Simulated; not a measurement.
# Electric field gradients in Rb2CuPbN6O12

The cell is a COD entry, taken as it stands.

Space group Fmmm (No. 69); a = 10.6113, b = 10.8196, c = 10.8296 Å.

```
site  Wyckoff  site symmetry       x       y       z
  Rb       8f            222  0.7500  0.7500  0.7500
  Cu       4a            mmm  0.0000  0.0000  0.0000
  Pb       4b            mmm  0.5000  0.5000  0.5000
  N5       8h            m2m  0.5000  0.2011  0.5000
  N7       8g            2mm  0.8056  0.5000  0.5000
  N9       8i            mm2  0.5000  0.5000  0.2000
 O11      16n            .m.  0.4007  0.5000  0.2622
 O15      16m            m..  0.5000  0.2614  0.5975
 O19      16o            ..m  0.7450  0.5981  0.5000
```

One atom of each set is listed; the run and its k-mesh use a cell of 22 atoms with edges of 7.65, 7.58, 7.58 Å.

Computed with an electronic-structure code: DFT, PBE, plane waves and PAW, scalar-relativistic, collinear spin, 420 eV cutoff, Γ-centred 6×6×6 k-points, Fermi–Dirac smearing 0.05 eV. Start moments as typed (μB): 1 on each Cu, none on the rest.

C_Q = eQV_zz/h, which is 24.18 MHz for Q = 1 b and V_zz = 10²¹ V/m²; η = (V_xx − V_yy)/V_zz.

Rb-87: I = 3/2, Q = 133.5 mb; 63Cu: I = 3/2, Q = -220.0 mb; ¹⁴N: I = 1, Q = 20.44 mb; ¹⁷O: I = 5/2, Q = -25.58 mb. Q values from Pyykkö, Mol. Phys. 116, 1328 (2018).

```json
{"site": "Rb", "atoms": "2", "first shell": "12 O at 3.13–3.17 Å", "V_zz (10²¹ V/m²)": "0.50", "η": "0.30", "C_Q (MHz)": "1.61"}
{"site": "Cu", "atoms": "1", "first shell": "6 N at 2.06–2.18 Å", "V_zz (10²¹ V/m²)": "7.01", "η": "0.16", "C_Q (MHz)": "-37.3"}
{"site": "Pb", "atoms": "1", "first shell": "12 O at 2.78–2.81 Å", "V_zz (10²¹ V/m²)": "4.62", "η": "0.09", "C_Q (MHz)": "–"}
{"site": "N5", "atoms": "2", "first shell": "2 O at 1.24 Å, 1 Cu at 2.18 Å; also 1 Pb at 3.23 Å", "V_zz (10²¹ V/m²)": "-9.55", "η": "0.24", "C_Q (MHz)": "-4.72"}
{"site": "N7", "atoms": "2", "first shell": "2 O at 1.24 Å, 1 Cu at 2.06 Å; also 1 Pb at 3.24 Å", "V_zz (10²¹ V/m²)": "-8.71", "η": "0.20", "C_Q (MHz)": "-4.30"}
{"site": "N9", "atoms": "2", "first shell": "2 O at 1.25 Å, 1 Cu at 2.17 Å; also 1 Pb at 3.25 Å", "V_zz (10²¹ V/m²)": "-9.24", "η": "0.23", "C_Q (MHz)": "-4.57"}
{"site": "O11", "atoms": "4", "first shell": "1 N at 1.25 Å; also 1 Pb at 2.78 Å, 1 Cu at 3.03 Å, 2 Rb at 3.15 Å", "V_zz (10²¹ V/m²)": "-18.48", "η": "0.63", "C_Q (MHz)": "11.4"}
{"site": "O15", "atoms": "4", "first shell": "1 N at 1.24 Å; also 1 Pb at 2.79 Å, 1 Cu at 3.02 Å, 2 Rb at 3.13 Å", "V_zz (10²¹ V/m²)": "-18.13", "η": "0.63", "C_Q (MHz)": "11.2"}
{"site": "O19", "atoms": "4", "first shell": "1 N at 1.24 Å; also 1 Pb at 2.81 Å, 1 Cu at 2.91 Å, 2 Rb at 3.17 Å", "V_zz (10²¹ V/m²)": "-18.42", "η": "0.64", "C_Q (MHz)": "11.4"}
```

Pb has no stable isotope with a ground-state quadrupole moment in the table, so no C_Q is given.

The largest force is 0.9 eV/Å, so the atoms aren't at the calculated equilibrium and relaxing them would move these values. The run finds no gap above 0.1 eV (a metal, or nearly one), so the gradients can move by 10 % or more with the k-mesh. Spin–orbit coupling is left out, which by the program's warning shifts gradients at and beside heavy atoms such as Pb by some per cent, and by up to a factor of two. Semilocal functionals can leave a metal where correlation in the d or f shell opens a gap in the real compound, and that would change the values at and beside Cu. All moments are parallel here, as the start or the cell imposes; many such compounds order antiparallel, where fields and spin densities carried over to other atoms largely cancel. The magnetic order is the one that the run reached from its start moments, not necessarily the measured one (the real compound may not order at all).

The run took 2.7 min of wall time (10 min of CPU time) and 2.3 GiB at its peak, on 4 threads of Arm Neoverse V2 (aarch64; 8 cores open to the job, memory cap 8.0 GiB, no GPU), a shared host with a load of 1.2 a core.
